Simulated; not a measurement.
# Relaxing MgSe

The calculation used DFT PBE, scalar-relativistic, plane waves, PAW. Cutoff 420 eV, Γ-centred k mesh, Gaussian smearing, no spin polarisation in the final step.

This is the end of a relaxation of cell and atoms.

```
CELL_PARAMETERS angstrom
4.25565 0.00000 0.00000
-2.12783 3.68550 0.00000
0.00000 0.00000 6.86488
ATOMIC_POSITIONS crystal
Mg 0.66667 0.33333 0.49810
Mg 0.33333 0.66667 0.99810
Se 0.66667 0.33333 0.87690
Se 0.33333 0.66667 0.37690
```

Energies over the elements count from the elements' standard structures at the same level, with no empirical corrections.

Task: What space group does it have?

Result: P6_3mc (No. 186). Conventional cell: a = 4.256 Å, c = 6.865 Å. Around Mg lie 4 Se at 2.59–2.60 Å; around Se lie 4 Mg at 2.59–2.60 Å.

Task: What is its formation energy per atom?

Result: -1.261 eV/atom.

Task: Is it a metal?

Result: No, the gap on the 6×6×4 mesh is 2.56 eV.

The final run used a 6×6×4 mesh on its 4-atom cell and 0.02 eV smearing.

This wurtzite form isn't the usual stable structure of the compound.

Cost: 2 runs of about 0.12 core-minutes in all, on AMD EPYC 9B45 (Zen 5) (shared hosts).